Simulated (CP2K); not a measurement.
# TiAs (P6_3/mmc) in CP2K: notebook

Runs on TiAs. Level: PBEsol. Tasks: single point.

Program: CP2K 2026.2. These are calculated values, not measurements. Logs are shortened: lines on timing, memory, paths and dates and some standing lists are left out, and cuts for length are marked.

### 1 The cell of the first run

The structure is hexagonal, space group P6_3/mmc (No. 194). The conventional cell has a = 3.680 Å, b = 3.680 Å, c = 6.024 Å, α = 90.00°, β = 90.00°, γ = 120.00°. As (site symmetry -6m2) is surrounded by 6 Ti at 2.60 Å. Ti (site symmetry -3m) is surrounded by 6 As at 2.60 Å.

The cell is a database's computed one.

### 2 Single point, PBEsol (strain_c = 0)

tias_scf.inp

```
&GLOBAL
  PROJECT tias_scf
  RUN_TYPE ENERGY_FORCE
  PRINT_LEVEL LOW
&END GLOBAL
&FORCE_EVAL
  METHOD QS
  STRESS_TENSOR ANALYTICAL
  &DFT
    BASIS_SET_FILE_NAME BASIS_MOLOPT_UZH
    POTENTIAL_FILE_NAME POTENTIAL_UZH
    &MGRID
      CUTOFF 450
      REL_CUTOFF 60
      NGRIDS 5
    &END MGRID
    &QS
      METHOD GPW
      EPS_DEFAULT 1.0E-10
    &END QS
    &KPOINTS
      SCHEME MONKHORST-PACK 8 8 5
      GAMMA_CENTERED T
      SYMMETRY T
      SYMMETRY_BACKEND SPGLIB
    &END KPOINTS
    &SCF
      SCF_GUESS ATOMIC
      EPS_SCF 1.0E-6
      MAX_SCF 100
      ADDED_MOS 20
      CHOLESKY OFF
      EPS_EIGVAL 1.0E-7
      &DIAGONALIZATION ON
        ALGORITHM STANDARD
      &END DIAGONALIZATION
      &MIXING ON
        METHOD BROYDEN_MIXING
        ALPHA 0.4
        BETA 1.5
        NBUFFER 8
      &END MIXING
      &SMEAR ON
        METHOD FERMI_DIRAC
        ELECTRONIC_TEMPERATURE [K] 580.226
      &END SMEAR
    &END SCF
    &XC
      &XC_FUNCTIONAL
        &GGA_X_PBE_SOL
        &END GGA_X_PBE_SOL
        &GGA_C_PBE_SOL
        &END GGA_C_PBE_SOL
      &END XC_FUNCTIONAL
    &END XC
    &PRINT
      &KPOINTS ON
      &END KPOINTS
      &MULLIKEN ON
      &END MULLIKEN
      &MO ON
        ENERGIES T
        OCCUPATION_NUMBERS T
        &EACH
          QS_SCF 0
        &END EACH
        ADD_LAST NUMERIC
      &END MO
    &END PRINT
  &END DFT
  &SUBSYS
    &CELL
      A 3.6801875022 0.0000000000 0.0000000000
      B -1.8400937511 3.1871358676 0.0000000000
      C 0.0000000000 0.0000000000 6.0236670400
      PERIODIC XYZ
    &END CELL
    &COORD
      SCALED
      As  0.3333333333 0.6666666667 0.2500000000
      As  0.6666666667 0.3333333333 0.7500000000
      Ti  0.0000000000 0.0000000000 0.0000000000
      Ti  0.0000000000 0.0000000000 0.5000000000
    &END COORD
    &KIND As
      BASIS_SET TZVP-MOLOPT-PBE-GTH-q5
      POTENTIAL GTH-PBE-q5
    &END KIND
    &KIND Ti
      BASIS_SET TZVP-MOLOPT-PBE-GTH-q12
      POTENTIAL GTH-PBE-q12
    &END KIND
    &PRINT
      &ATOMIC_COORDINATES ON
      &END ATOMIC_COORDINATES
      &CELL ON
      &END CELL
    &END PRINT
  &END SUBSYS
  &PRINT
    &FORCES ON
    &END FORCES
    &STRESS_TENSOR ON
    &END STRESS_TENSOR
  &END PRINT
&END FORCE_EVAL
```

Potentials or basis: POTENTIAL_UZH As GTH-PBE-q5, Ti GTH-PBE-q12; TZVP-MOLOPT-PBE-GTH basis.

Started as:

```
$ OMP_NUM_THREADS=1 mpirun -n 4 cp2k.psmp -i tias_scf.inp -o tias_scf.out
```

tias_scf.out:

```text

 CP2K| version string:                                       CP2K version 2026.2
 CP2K| Input file name                                              tias_scf.inp

 GLOBAL| Force Environment number                                              1
 GLOBAL| Basis set file name                                    BASIS_MOLOPT_UZH
 GLOBAL| Potential file name                                       POTENTIAL_UZH
 GLOBAL| MM Potential file name                                     MM_POTENTIAL
 GLOBAL| Coordinate file name                                      __STD_INPUT__
 GLOBAL| Method name                                                        CP2K
 GLOBAL| Project name                                                   tias_scf
 GLOBAL| Run type                                                   ENERGY_FORCE
 GLOBAL| FFT library                                                       FFTW3
 GLOBAL| Diagonalization library                                       ScaLAPACK
 GLOBAL| Cholesky decomposition library                                ScaLAPACK
 GLOBAL| DGEMM library                                                      BLAS
 GLOBAL| Direct generalized diagonalization requested                          F
 GLOBAL| Matrix multiplication library                                 ScaLAPACK
 GLOBAL| Global print level                                                  LOW
 GLOBAL| Total number of message passing processes                             4
 GLOBAL| Number of threads for this process                                    1
 GLOBAL| CPU model name                                                  UNKNOWN

 CELL| Volume [angstrom^3]:                                            70.653142
 CELL| Vector a [angstrom]:       3.680     0.000     0.000   |a| =     3.680188
 CELL| Vector b [angstrom]:      -1.840     3.187     0.000   |b| =     3.680188
 CELL| Vector c [angstrom]:       0.000     0.000     6.024   |c| =     6.023667
 CELL| Angle (b,c), alpha [degree]:                                    90.000000
 CELL| Angle (a,c), beta  [degree]:                                    90.000000
 CELL| Angle (a,b), gamma [degree]:                                   120.000000
 CELL| Numerically orthorhombic:                                              NO
 CELL| Periodicity                                                           XYZ

 CELL_REF| Volume [angstrom^3]:                                        70.653142
 CELL_REF| Vector a [angstrom     3.680     0.000     0.000   |a| =     3.680188
 CELL_REF| Vector b [angstrom    -1.840     3.187     0.000   |b| =     3.680188
 CELL_REF| Vector c [angstrom     0.000     0.000     6.024   |c| =     6.023667
 CELL_REF| Angle (b,c), alpha [degree]:                                90.000000
 CELL_REF| Angle (a,c), beta  [degree]:                                90.000000
 CELL_REF| Angle (a,b), gamma [degree]:                               120.000000
 CELL_REF| Numerically orthorhombic:                                          NO
 CELL_REF| Periodicity                                                       XYZ
[... 10 lines left out ...]

  Total number of            - Atomic kinds:                                   2
                             - Atoms:                                          4
                             - Shell sets:                                     4
                             - Shells:                                        36
                             - Primitive Cartesian functions:                 20
                             - Cartesian basis functions:                    118
                             - Spherical basis functions:                    104

  Maximum angular momentum of- Orbital basis functions:                        3
                             - Local part of the GTH pseudopotential:          2
                             - Non-local part of the GTH pseudopotential:      4

 MODULE QUICKSTEP: ATOMIC COORDINATES IN ANGSTROM

   Atom Kind Element         X             Y             Z       Z(eff)     Mass
      1    1 As   33     -0.000000      2.124757      1.505917   5.0000  74.9216
      2    1 As   33      1.840094      1.062379      4.517750   5.0000  74.9216
      3    2 Ti   22      0.000000      0.000000      0.000000  12.0000  47.8670
      4    2 Ti   22      0.000000      0.000000      3.011834  12.0000  47.8670

 SCF PARAMETERS         Density guess:                                    ATOMIC
[... 9 lines left out ...]
                        --------------------------------------------------------
                        level_shift [a.u.]:                             0.000000
                        added MOs                                        20    0
                        --------------------------------------------------------
                        Mixing method:                            BROYDEN_MIXING
[... 11 lines left out ...]
 *******************************************************************************
 BRILLOUIN| K-point scheme                                        Monkhorst-Pack
 BRILLOUIN| K-Point grid                                             8    8    5
 BRILLOUIN| Gamma-centered k-point mesh                                     ON
 BRILLOUIN| K-point symmetry accuracy                               0.100000E-05
 BRILLOUIN| K-Point point group symmetrization                                ON
 BRILLOUIN| Symmetry backend                                             SPGLIB
 BRILLOUIN| Symmetry reduction method                                    SPGLIB
 BRILLOUIN| Wavefunction type                                            COMPLEX
 BRILLOUIN| List of Kpoints [2 Pi/Bohr]                                       30
 BRILLOUIN| Number           Weight            X              Y              Z
 BRILLOUIN|     1           0.03750       -0.37500       -0.37500       -0.40000
 BRILLOUIN|     2           0.03750       -0.37500       -0.37500       -0.20000
 BRILLOUIN|     3           0.01875       -0.37500       -0.37500        0.00000
 BRILLOUIN|     4           0.07500       -0.37500       -0.12500       -0.40000
 BRILLOUIN|     5           0.07500       -0.37500       -0.12500       -0.20000
 BRILLOUIN|     6           0.03750       -0.37500       -0.12500        0.00000
[... 22 lines left out ...]
 BRILLOUIN|    29           0.01875        0.00000        0.50000       -0.20000
 BRILLOUIN|    30           0.00937        0.00000        0.50000        0.00000
 *******************************************************************************

 Extrapolation method: initial_guess

 Number of electrons:                                                         34
 Number of occupied orbitals:                                                 17
 Number of molecular orbitals:                                                37

 Number of orbital functions:                                                104
 Number of independent orbital functions:                                    104

 SCF WAVEFUNCTION OPTIMIZATION

  Step     Update method      Time    Convergence         Total energy    Change
  ------------------------------------------------------------------------------
     1 NoMix/Diag. 0.40E+00    1.8     1.04732806      -129.4872724822 -1.29E+02
     2 Broy./Diag. 0.40E+00    1.4     0.07137576      -130.4649112488 -9.78E-01
     3 Broy./Diag. 0.40E+00    1.4     0.03473699      -129.1926545168  1.27E+00
     4 Broy./Diag. 0.40E+00    1.4     0.02126305      -128.6514320981  5.41E-01
     5 Broy./Diag. 0.40E+00    1.4     0.00562245      -128.7077596844 -5.63E-02
     6 Broy./Diag. 0.40E+00    1.4     0.00707830      -128.6253160061  8.24E-02
     7 Broy./Diag. 0.40E+00    1.4     0.00149208      -128.6639806397 -3.87E-02
     8 Broy./Diag. 0.40E+00    1.4     0.00109652      -128.6559385610  8.04E-03
     9 Broy./Diag. 0.40E+00    1.4     0.00012050      -128.6658799476 -9.94E-03
    10 Broy./Diag. 0.40E+00    1.4     0.00005228      -128.6663675683 -4.88E-04
    11 Broy./Diag. 0.40E+00    1.4     0.00003138      -128.6674131245 -1.05E-03
    12 Broy./Diag. 0.40E+00    1.4     0.00000930      -128.6673914281  2.17E-05
    13 Broy./Diag. 0.40E+00    1.4     0.00000626      -128.6673806000  1.08E-05
    14 Broy./Diag. 0.40E+00    1.4     0.00000087      -128.6673777152  2.88E-06

  *** SCF run converged in    14 steps ***

  Electronic density on regular grids:        -33.9999999980        0.0000000020
  Core density on regular grids:               33.9999999967       -0.0000000033
  Total charge density on r-space grids:       -0.0000000014
  Total charge density g-space grids:          -0.0000000014

  Overlap energy of the core charge distribution:               0.00000000000346
  Self energy of the core charge distribution:               -240.34651924712810
  Core Hamiltonian energy:                                     60.27875929913608
  Hartree energy:                                              69.08943517802197
  Exchange-correlation energy:                                -17.68776181797559
  Electronic entropic energy:                                  -0.00129112692258
  Fermi energy:                                                 0.33835382886193

  Total energy:                                              -128.66737771516281
  Total energy (extrapolated to T->0):                       -128.66673215170152

 MO| EIGENVALUES AND OCCUPATION NUMBERS FOR K POINT 1
 MO|
 MO|  Index      Eigenvalue [a.u.]        Eigenvalue [eV]             Occupation
 MO|      1              -1.760556             -47.907154               2.000000
 MO|      2              -1.760228             -47.898247               2.000000
 MO|      3              -0.893699             -24.318775               2.000000
 MO|      4              -0.893233             -24.306112               2.000000
 MO|      5              -0.893057             -24.301325               2.000000
 MO|      6              -0.892623             -24.289505               2.000000
[... 29 lines left out ...]
 MO|     36               0.868616              23.636238               0.000000
 MO|     37               0.961209              26.155823               0.000000
 MO| Sum:                                                              32.165622
[... 556 lines left out ...]
 MO|     36               0.899866              24.486600               0.000000
 MO|     37               0.972555              26.464577               0.000000
 MO| Sum:                                                              33.805845
 MO| E(Fermi):            0.338354 a.u.          9.207076 eV

 [... the levels of further k-points ...]

 !-----------------------------------------------------------------------------!
                     Mulliken Population Analysis

 #  Atom  Element  Kind  Atomic population                           Net charge
       1     As       1          4.928935                              0.071065
       2     As       1          4.928934                              0.071066
       3     Ti       2         12.071067                             -0.071067
       4     Ti       2         12.071065                             -0.071065
 # Total charge                             34.000000                 -0.000000

 !-----------------------------------------------------------------------------!

 ENERGY| Total FORCE_EVAL ( QS ) energy [hartree]           -128.667378733166231

 FORCES| Atomic forces [hartree/bohr]
 FORCES|   Atom     x               y               z               |f|
 FORCES|      1  3.20599682E-09 -1.01462899E-08 -9.39408576E-09   1.41941700E-08
 FORCES|      2 -3.51819544E-09  1.07206632E-08 -3.34797897E-10   1.12881534E-08
 FORCES|      3  3.45477126E-10  5.67567308E-10  5.45399465E-09   5.49431932E-09
 FORCES|      4 -3.56794789E-11 -1.13749701E-09  4.31363567E-09   4.46123584E-09
 FORCES| Sum    -2.40097380E-12  4.44352030E-12  3.87466728E-11
 FORCES| Total atomic force                                       3.90744699E-11

 STRESS| Analytical stress tensor [bar]
 STRESS|                        x                   y                   z
 STRESS|      x       -2.02884377867E+04   5.94678703693E+00  -7.63733477729E-05
 STRESS|      y        5.94678703693E+00  -2.02817202220E+04   5.68202161055E-03
 STRESS|      z       -7.63733477729E-05   5.68202161055E-03  -3.30482578053E+03
 STRESS| 1/3 Trace                                            -1.46249945964E+04
 STRESS| Determinant                                          -1.35988419910E+12

 STRESS| Eigenvectors and eigenvalues of the analytical stress tensor [bar]
 STRESS|                        1                   2                   3
 STRESS| Eigenvalues  -2.02919087697E+04  -2.02782492390E+04  -3.30482578053E+03
 STRESS|      x           0.863650943768      0.504090316638     -0.000000004380
 STRESS|      y          -0.504090316638      0.863650943768      0.000000334690
 STRESS|      z           0.000000172496     -0.000000286848      1.000000000000
```

Run time: 24 s. Hardware: 4 MPI ranks of Arm Neoverse V1, shared host.

Results:

```
Free energy            : -3501.2174 eV
Pressure               : -1.5 GPa
Band gap on the k mesh : none (metal or under the smearing width)
Mulliken charges       : As +0.07; Ti -0.07 e
```

Caveat: Mulliken charges move with the basis; the potentials were made for another functional, which shifts forces and pressure; the basis of atomic orbitals isn't converged, which shifts pressures, moduli and gaps.

(Continued in part 2 of 2.)
